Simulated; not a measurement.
Al₃Ru₂: generalised stacking fault

These are results of an electronic-structure code, DFT r2SCAN, scalar-relativistic, plane waves, PAW, not measurements. Cutoff 500 eV, Γ-centred 15×15×4 k-points, Gaussian smearing of 0.15 eV. No spin polarisation. Energies are free energies at this smearing, counted from the undisturbed cell; pressure is positive in compression.

The starting cell (relaxed at this level; with this scan's settings it stands at 0.1 GPa; it needn't be the usual structure):

```
CELL_PARAMETERS angstrom
-3.07731 0.00000 0.00000
0.00000 -3.07731 0.00000
0.00000 0.00000 14.27432
ATOMIC_POSITIONS crystal
Al 0.50000 0.50000 0.25000
Al 0.00000 0.00000 0.75000
Al 0.50000 0.50000 0.05615
Al 0.00000 0.00000 0.55615
Al 0.00000 0.00000 0.94385
Al 0.50000 0.50000 0.44385
Ru 0.50000 0.50000 0.85592
Ru 0.00000 0.00000 0.35592
Ru 0.50000 0.50000 0.64408
Ru 0.00000 0.00000 0.14408
```

The cut lies on the cell's a–b face, a (0 0 1) plane (indices in the standard cell, whose axes needn't be the Cartesian ones shown) of area 9.47 Å², between layers 1.60 Å apart. Vector c is tilted by f times 1·a + 0·b (length 3.077 Å) with the atoms' Cartesian places fixed: one unrelaxed fault a cell. The cell is metallic on the mesh throughout.

**Question.** Over the sampled range (0.0000 to 0.4000), is the undisturbed cell the lowest point?

**Answer.** Yes, every other sampled point lies higher.

The scan:

```
     f  γ (mJ/m²)
0.0000          0
0.1000        359
0.2000       1334
0.4000       3730
```

Cost: 4 runs of about 11 core-minutes in all, on Arm Neoverse V2 (shared hosts).